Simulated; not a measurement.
YB2, one cell by several methods

```
Y B
1.0
     3.30420    0.00000    0.00000
    -1.65210    2.86152    0.00000
     0.00000    0.00000    3.84650
Y B
1 2
Cartesian
  0.0000 0.0000 0.0000
  0.0000 1.9077 1.9232
  1.6521 0.9538 1.9232
```

Atoms are numbered in the order listed.

The cell is COD entry 1510853, as deposited and not checked against the literature; nothing was relaxed.

Spin polarisation is left out, and whether a magnetic state lies lower isn't shown here.

Methods: DFT, PBE, PAW with the program's default frozen-core files, scalar-relativistic; DFT, PBE, all-electron PAW with datasets made for the crystal, scalar-relativistic; DFT, PBE, all-electron LAPW, scalar-relativistic.

For PAW: a Γ-centred 11×11×9 k mesh, Fermi–Dirac smearing of 0.03 eV, cutoff 420 eV, no spin polarisation. The crystal-made all-electron datasets (AE datasets) take a cutoff of 280 eV at this cell. LAPW targets a basis error of 0.5 meV/atom. The runs share mesh, smearing and spin set-up. Plane-wave (PAW) pressures include the program's estimate of the Pulay term.

Stress and pressure are positive in compression.

Spin–orbit coupling is left out, which moves gradients at and beside heavy atoms by some per cent and at worst by a factor of two.

In a metal, gradients converge slowly with the k mesh: the values move by tens of per cent from one mesh to another, at times in sign, so only the comparison on one mesh counts.

Levels count from the Fermi level.

```csv
quantity,PAW,AE datasets,LAPW
pressure (GPa),-0.32,-0.32,-0.32
stress xx (GPa),-0.78,-0.79,-0.79
stress zz (GPa),0.61,0.62,0.62
highest filled level at M (eV),-0.548,-0.548,-0.548
lowest empty level at M (eV),2.926,2.926,2.926
highest filled level at Γ (eV),-0.614,-0.614,-0.614
lowest empty level at Γ (eV),5.161,5.167,5.167
highest filled level at L (eV),-0.493,-0.494,-0.494
lowest empty level at L (eV),4.676,4.678,4.678
field gradient Vzz at Y1 (10²¹ V/m²),0.70,0.67,–
```

PAW's pressure differs from the LAPW value by about 0.01 GPa or less.

Timing: 3 timed runs behind this (inputs of 3 atoms) took 12 to 22 s of wall time each, on one thread of Arm Neoverse V1 (where recorded). Some hosts were shared, so the times are rough. The program was a development build.
